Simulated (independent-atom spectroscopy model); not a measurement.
## CaGe₂: neutron scattering length density

Material: CaGe₂, density 4.283 g/cm³ (from a DFT-relaxed cell). Calculated from tabulated bound coherent scattering lengths (real part) and cross sections, with absorption scaled as 1/v; nuclear scattering only.

Wavelength 6 Å.

| Property | Result |
| --- | --- |
| Scattering length density | 2.93 × 10⁻⁶ Å⁻² |
| Critical q | 0.0121 Å⁻¹ |
| Absorption coefficient | 0.224 cm⁻¹ |
| Incoherent coefficient | 0.00571 cm⁻¹ |
| N × coherent cross section (no crystal structure) | 0.273 cm⁻¹ |
| 1/e length, absorption and incoherent | 43.5 mm |
| X-ray scattering length density at Cu Kα (rₑNΣf₁, Henke) | 32.2 × 10⁻⁶ Å⁻² |
